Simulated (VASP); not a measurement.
TaTi: single point with PBEsol

The system is TaTi.

```
CELL_PARAMETERS angstrom
1.63288 -2.29749 0.00000
1.63288 2.29749 0.00000
0.00000 0.00000 4.68413
ATOMIC_POSITIONS crystal
Ta 0.00000 0.00000 0.00000
Ti 0.50000 0.50000 0.50000
```

The cell comes from a database or a generator and needn't be the stable form of this composition.

```
Program             : VASP 6.6.1
Task                : single point
Functional          : PBEsol
Potentials or basis : VASP PAW PBE potentials, release 64 (Ta_pv, Ti_sv)
Cutoff              : 520 eV
k mesh              : 10 × 10 × 6
Occupations         : fermi-dirac, width 0.05 eV
Spin                : no spin polarisation
```

```
Pressure               : -4.3 GPa
Band gap on the k mesh : none (metal or under the smearing width)
```

Stress tensor (GPa, compression positive):
```
-4.49  0.00  0.00
 0.00 -3.23  0.00
 0.00  0.00 -5.32
```

Levels at points of the mesh, in eV from the Fermi level:
```tsv
k point	band 8	band 9	band 10	band 11	band 12	band 13	band 14	band 15
(0.00, 0.00, 0.00)	-7.08	-3.44	-1.07	0.79	0.85	1.02	1.23	2.75
(0.50, 0.00, 0.00)	-3.18	-1.64	-1.63	-0.71	-0.56	0.08	2.54	3.14
(0.50, 0.50, 0.00)	-3.78	-2.99	-2.65	-0.85	1.51	3.00	3.62	4.11
(0.00, 0.00, 0.50)	-5.78	-4.02	-0.61	-0.19	0.17	0.37	2.38	2.47
(0.50, 0.00, 0.50)	-3.67	-3.38	-1.19	-0.62	1.20	1.63	2.78	2.99
(0.50, 0.50, 0.50)	-3.11	-2.01	-1.56	-0.90	1.19	1.19	1.72	2.00
```

Run time: 26 s on 1 thread of Intel(R) Xeon(R) 6975P-C (Granite Rapids), on a shared host, peak memory 0.21 GiB.

Caveat: the PAW data sets were made with another functional, which shifts forces and pressure a little. The run has no spin-orbit coupling, so splittings on Ta are missing.
